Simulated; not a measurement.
# What a change of settings does to a run on HgPt

The geometry is COD entry 1523215, unchecked; take it as a test cell.

First run: DFT, PBEsol, PAW with the program's default frozen-core files, scalar-relativistic.

Command: `dft run input.yaml --threads 1 --pin off --max-ram 2048MiB --backend cpu --events-out ev --progress --plain --runs-dir out` The run took 7.2 s on 1 thread of Intel(R) Xeon(R) Platinum 8488C (Sapphire Rapids), with other jobs on the host, peak memory 0.51 GiB.

```yaml
crystal:
  lattice:
    - [2.971, 0.0, 0.0]
    - [0.0, 2.971, 0.0]
    - [0.0, 0.0, 3.825]
  atoms:
    - { symbol: Hg, position: [0.0, 0.0, 0.0] }
    - { symbol: Pt, position: [0.5, 0.5, 0.5] }
kpoints:
  mp_grid: { grid: [12, 12, 10] }
  band_path:
    path:
      - [0.0, 0.0, 0.0]
      - [0.0, 0.5, 0.0]
      - [0.5, 0.5, 0.0]
      - [0.0, 0.0, 0.0]
      - [0.0, 0.0, 0.5]
      - [0.0, 0.5, 0.5]
      - [0.5, 0.5, 0.5]
      - [0.0, 0.0, 0.5]
      - [0.0, 0.5, 0.0]
    npoints: 5
scf:
  occupations: { method: fermi_dirac, width: 0.03 }
hamiltonian:
  xc: pbesol
  pseudopotentials: { kind: paw }
output:
  forces: true
  stress: true
  eigenvalues: true
  efg: { contact_densities: true }
  write_density: true
  write_potential: true
  elf: true
  volumetric_format: npy
```

Result: converged; pressure 2.99 GPa; no gap on the k mesh; 6 SCF iterations.

Spin–orbit coupling is left out, though it moves levels of the heavy atoms by tenths of an eV or more.

The input is then changed:

```diff
@@ -26,4 +26,5 @@
   xc: pbesol
   pseudopotentials: { kind: paw }
+  hubbard: { sites: [{ species: Pt, l: d, u_eff: 2.0 }], double_counting: amf }
 output:
   forces: true
@@ -31,7 +32,3 @@
   eigenvalues: true
   efg: { contact_densities: true }
-  write_density: true
-  write_potential: true
-  elf: true
-  volumetric_format: npy
```

Q: Predict the outcome of the changed run.

A: It converged; pressure 3.00 GPa; no gap on the k mesh; 8 SCF iterations.
